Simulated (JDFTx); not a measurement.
Crystal: CsAu.

```
Au Cs
1.0
     4.25800    0.00000    0.00000
     0.00000    4.25800    0.00000
     0.00000    0.00000    4.25800
Au Cs
1 1
Direct
  0.00000 0.00000 0.00000
  0.50000 0.50000 0.50000
```

| Item | Value |
| --- | --- |
| Program | JDFTx 1.7.0 (patched build) |
| Task | single point |
| Functional | PBE |
| Potentials or basis | PseudoDojo-SR-PBE-0.5-standard |
| Cutoff | 1034 eV |
| Density cutoff | 8272 eV |
| k mesh | 6 × 6 × 6 |
| Occupations | fermi-dirac, width 0.05 eV |
| Spin | no spin polarisation |

On this cell: pressure 0.9 GPa; largest force zero by symmetry; band gap on the k mesh 0.98 eV, indirect (least direct gap 1.59 eV).

The same run follows on a disturbed copy (atoms moved at random, drawn with an rms of 0.05 Å):

```xyz
2
Lattice="4.2580 0.0000 0.0000 0.0000 4.2580 0.0000 0.0000 0.0000 4.2580" Properties=species:S:1:pos:R:3 pbc="T T T"
Au   -0.0401   -0.0212    0.0146
Cs    2.1362    2.1537    2.0852
```

Q: What changes?

A: The energy moves by +1.8 meV/atom; pressure 1.0 GPa; largest force 0.082 eV/Å; band gap on the k mesh 1.00 eV, indirect (least direct gap 1.60 eV).

Forces on the atoms (eV/Å):
```
Au   0.044  0.043 -0.054
Cs  -0.044 -0.043  0.054
```

Caveats: the empty levels aren't tightly converged; spin-orbit coupling is left out, which moves the levels of the heavy elements.

A k mesh can miss the band edges.

Run times: of two timed runs behind this (PBE single point; inputs of 2 atoms), the shorter took 3.7 min of wall time and the longer 20 min, on one thread of Arm Neoverse V1. Launch command: `jdftx -c 1 -i CsAu.in -o CsAu.out`. The hosts were shared with other jobs.
